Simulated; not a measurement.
# W3O8: a vibration from a frozen displacement

Computed with an electronic-structure code, DFT PBEsol, scalar-relativistic, plane waves, PAW. Settings: plane waves to 420 eV, k-mesh 8×8×10 (Γ-centred), Gaussian smearing 0.15 eV. Spin–orbit coupling is left out, which matters for the heavy elements here. No spin polarisation. Energies are free energies at this smearing, counted from the undisturbed cell; pressure is positive in compression.

The starting cell (relaxed at this level; it needn't be the usual structure):

```
W O
1.0
     3.24079   -5.10406    0.00000
     3.24079    5.10406    0.00000
     0.00000    0.00000    3.78186
W O
3 8
Direct
  0.00000 0.00000 0.00000
  0.68561 0.31439 0.00000
  0.31439 0.68561 0.00000
  0.50000 0.50000 0.00000
  0.00000 0.00000 0.50000
  0.69118 0.30882 0.50000
  0.30882 0.69118 0.50000
  0.04209 0.33613 0.00000
  0.95791 0.66387 0.00000
  0.33613 0.04209 0.00000
  0.66387 0.95791 0.00000
```

Every W atom is moved by x along the Cartesian unit vector (0.000, 0.000, 1.000); the cell and all other atoms stay fixed. The cell's volume is 125.11 Å³; the moved atoms weigh 551.520 u together and the others 127.992 u. Some rows repeat others by symmetry and weren't run.

| x (Å) | ΔE (meV/cell) | total force on the moved atoms along the move (eV/Å) | pressure (GPa) |
| --- | --- | --- | --- |
| -0.1000 | 268.23 | 5.7544 | 2.4039 |
| -0.0875 | 201.85 | 4.8770 | 1.8452 |
| -0.0750 | 146.05 | 4.0613 | 1.3628 |
| -0.0625 | 100.09 | 3.2999 | 0.9560 |
| -0.0500 | 63.36 | 2.5841 | 0.6239 |
| -0.0375 | 35.33 | 1.9055 | 0.3661 |
| -0.0250 | 15.61 | 1.2546 | 0.1822 |
| -0.0125 | 3.89 | 0.6227 | 0.0719 |
| 0.0000 | 0.00 | 0.0000 | 0.0352 |
| 0.0125 | 3.89 | -0.6227 | 0.0719 |
| 0.0250 | 15.61 | -1.2546 | 0.1822 |
| 0.0375 | 35.33 | -1.9055 | 0.3661 |
| 0.0500 | 63.36 | -2.5841 | 0.6239 |
| 0.0625 | 100.09 | -3.2999 | 0.9560 |
| 0.0750 | 146.05 | -4.0613 | 1.3628 |
| 0.0875 | 201.85 | -4.8770 | 1.8452 |
| 0.1000 | 268.23 | -5.7544 | 2.4039 |

**Question.** What frequency belongs to this motion?

**Answer.** The force constant is k = −dF/dx = 49.816 eV/Å², from the parabola through x = -0.0125, 0 and 0.0125. In every cell the moved atoms swing against the rest, so the mass is μ = m₁m₂/(m₁ + m₂) = 103.884 u, and ν̃ = 521.5 cm⁻¹ × √(|k|/μ) = 361 cm⁻¹. The pattern needn't be a normal mode: ν̃² is then a weighted mean of the squared nonzero frequencies at the zone centre of this cell, so it lies between the lowest and the highest of them.

**Question.** How far does the harmonic law reach?

**Answer.** At x = -0.100 Å, kx²/2 = 249.08 meV against the computed 268.23 meV (+7.7 %): the well is still close to harmonic there.

**Question.** The pressure changes with x². What does that say about the frequency under compression?

**Answer.** With E = k(V)x²/2, k ∝ V^(−2γ) and x scaling with the cell as V^(1/3), P − P0 = −∂E/∂V = (2γ − 2/3) ΔE/V. At x = 0.0250 Å, V(P − P0) = 125.11 × 0.14699 / 160.2 eV = 114.78 meV and ΔE = 15.61 meV, so γ = 1/3 + V(P − P0)/(2ΔE) = 4.01. This is the Grüneisen parameter of the motion under uniform scaling of the cell: shrinking the cell evenly by 1 % in volume raises the frequency by about 4.01 %.

No gap shows at this level, though a semilocal functional can close a small gap that the real compound has; without a gap these slopes depend on the k mesh and the smearing.

Cost: 9 runs of about 16 core-minutes in all, on Arm Neoverse V2 (shared hosts).